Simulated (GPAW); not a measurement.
HfPbO3, 5 atoms in the cell. It takes space group Pm-3m (No. 221, cubic). Conventional cell: a = 4.155 Å, b = 4.155 Å, c = 4.155 Å, α = 90.00°, β = 90.00°, γ = 90.00°. Pb (site symmetry m-3m) has 12 O at 2.94 Å as nearest neighbours. Around Hf (site symmetry m-3m) lie 6 O at 2.08 Å. O (site symmetry 4/mmm) has 2 Hf at 2.08 Å as nearest neighbours. The cell comes from a database or a generator and needn't be the stable form of this composition.

```yaml
Program: GPAW 26.7.0
Task: single point
Functional: PBE
Potentials_or_basis: GPAW PAW data sets (gpaw-data 1.2.1)
Cutoff: 600 eV
Basis: pw
k_mesh: 5 × 5 × 5
Occupations: fermi-dirac, width 0.05 eV
Spin: no spin polarisation
Maxiter: 120
Convergence: default
```

Potentials or basis: GPAW PAW data sets (gpaw-data 1.2.1), pw.

Command:

```console
$ OMP_NUM_THREADS=1 python run.py
```

Hardware: 1 thread of Intel(R) Xeon(R) Processor @ 2.50GHz (Skylake/Cascade Lake), on a shared host.

Q: How long does it take, and how much memory?

A: It took 42 s on 1 thread of Intel(R) Xeon(R) Processor @ 2.50GHz (Skylake/Cascade Lake) (shared host), peak memory 0.18 GiB. Counts: scf iterations 9, plane waves 2425, bands 38, k points 10.
